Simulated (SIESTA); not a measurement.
## As in SIESTA: the effect of functional

Crystal: As.

```
As
1.0
     2.70368    0.00000    0.00000
     0.00000    2.70368    0.00000
     0.00000    0.00000    2.70368
As
1
Direct
  0.50000 0.50000 0.50000
```

This isn't the form of As at room conditions, which is rhombohedral.

Alike in all runs:

```yaml
Program: SIESTA 5.4.2
Task: relaxation of cell and atoms
Basis: DZP (energy shift 0.003 Ry; two zetas on semicore shells)
Grid_cutoff: 500 Ry
Energy_shift: 0.003 Ry
k_mesh: 7 × 7 × 7
Occupations: fermi-dirac, width 0.05 eV
Spin: no spin polarisation
```

Each run relaxes the cell or the atoms first.

```csv
functional,potentials or basis,relaxed volume (Å³/atom)
LDA,PseudoDojo 0.4 standard (LDA files),?
PBEsol,PseudoDojo 0.4 standard (PBEsol files),20.12
AM05,PseudoDojo 0.4 standard (PBEsol files),20.01
WC,PseudoDojo 0.4 standard (PBEsol files),20.27
PBE,PseudoDojo 0.4 standard (PBE files),21.15
PW91,PseudoDojo 0.4 standard (PBE files),21.22
revPBE,PseudoDojo 0.4 standard (PBE files),21.53
RPBE,PseudoDojo 0.4 standard (PBE files),21.68
BLYP,PseudoDojo 0.4 standard (PBE files),22.86
```

**Question.** What does the run with functional LDA give?

**Answer.** Relaxed volume 19.76 Å³/atom.

Caveats: the basis of atomic orbitals isn't converged, which shifts pressures, moduli and gaps; the potentials were made for another functional, which shifts forces and pressure (some runs); the relaxation stopped at its first step, so nothing moved (some runs); the volume moved by over 15 % (some runs).

Cost: 9 timed runs behind this needed 17 to 67 s of wall time each (median 54 s), on one thread of AMD EPYC 7R43 (Zen 3). For example: LDA cell relaxation, 17 s; WC cell relaxation, 48 s; AM05 cell relaxation, 52 s; revPBE cell relaxation, 55 s; PBE cell relaxation, 57 s; RPBE cell relaxation, 67 s. Launch command of the longest: `siesta As.fdf > As.out 2>&1`. Each time covers all that its run computed. The hosts were shared with other jobs, which can slow a run.
